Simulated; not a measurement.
Ti₃Hg: one input, then a changed one

Structure from Materials Project entry mp-2560 (possibly hypothetical), not relaxed further.

First run: DFT, PBEsol, all-electron PAW with datasets made for the crystal, scalar-relativistic.

Command: `dft run input.yaml --threads 1 --pin off --max-ram 4096MiB --backend cpu --events-out ev --progress --plain --runs-dir out` The run took 21 s on 1 thread of Intel(R) Xeon(R) 6975P-C (Granite Rapids), on a shared host.

```yaml
crystal:
  lattice:
    - [4.139949, 0.0, 0.0]
    - [0.0, 4.139949, 0.0]
    - [0.0, 0.0, 4.139949]
  atoms:
    - { symbol: Ti, position: [0.5, 0.0, 0.5] }
    - { symbol: Ti, position: [0.0, 0.5, 0.5] }
    - { symbol: Ti, position: [0.5, 0.5, 0.0] }
    - { symbol: Hg, position: [0.0, 0.0, 0.0] }
kpoints:
  mp_grid: { grid: [9, 9, 9] }
  band_path:
    path:
      - [0.0, 0.0, 0.0]
      - [0.0, 0.5, 0.0]
      - [0.5, 0.5, 0.0]
      - [0.0, 0.0, 0.0]
      - [0.5, 0.5, 0.5]
      - [0.0, 0.5, 0.0]
      - [0.5, 0.5, 0.5]
      - [0.5, 0.5, 0.0]
    npoints: 8
scf:
  occupations: { method: fermi_dirac, width: 0.03 }
hamiltonian:
  xc: pbesol
  pseudopotentials: { kind: all_electron, datasets: crystal }
output:
  forces: true
  stress: true
  eigenvalues: true
  efg: { contact_densities: true }
```

Result: converged; pressure -5.27 GPa; no gap on the k mesh; 11 SCF iterations.

Spin–orbit coupling is left out, though it moves levels of the heavy atoms by tenths of an eV or more.

The input is then changed:

```diff
@@ -5,10 +5,10 @@
     - [0.0, 0.0, 4.139949]
   atoms:
-    - { symbol: Ti, position: [0.5, 0.0, 0.5] }
-    - { symbol: Ti, position: [0.0, 0.5, 0.5] }
-    - { symbol: Ti, position: [0.5, 0.5, 0.0] }
-    - { symbol: Hg, position: [0.0, 0.0, 0.0] }
+    - { symbol: Ti, position: [0.5, 0.0, 0.5], spin: 1.0 }
+    - { symbol: Ti, position: [0.0, 0.5, 0.5], spin: 2.0 }
+    - { symbol: Ti, position: [0.5, 0.5, 0.0], spin: 2.0 }
+    - { symbol: Hg, position: [0.0, 0.0, 0.0], spin: 2.0 }
 kpoints:
-  mp_grid: { grid: [9, 9, 9] }
+  mp_grid: { grid: [14, 14, 14] }
   band_path:
     path:
@@ -32,3 +32,6 @@
   eigenvalues: true
   efg: { contact_densities: true }
+accuracy: high
+magnetization:
+  spin_polarized: true
```

**Question.** What does the second run give?

**Answer.** It was refused before any iteration. The program says:
```
Error: hamiltonian.pseudopotentials.datasets: crystal, beside a feature not held to (accuracy, as the run sets its own cutoffs) — the datasets of this kind: all_electron run are made for its crystal, and no such run has been held to what stands beside, or a reason given rules it out; change each as told or leave it out, or set another kind (and leave the keys of all_electron out)
```
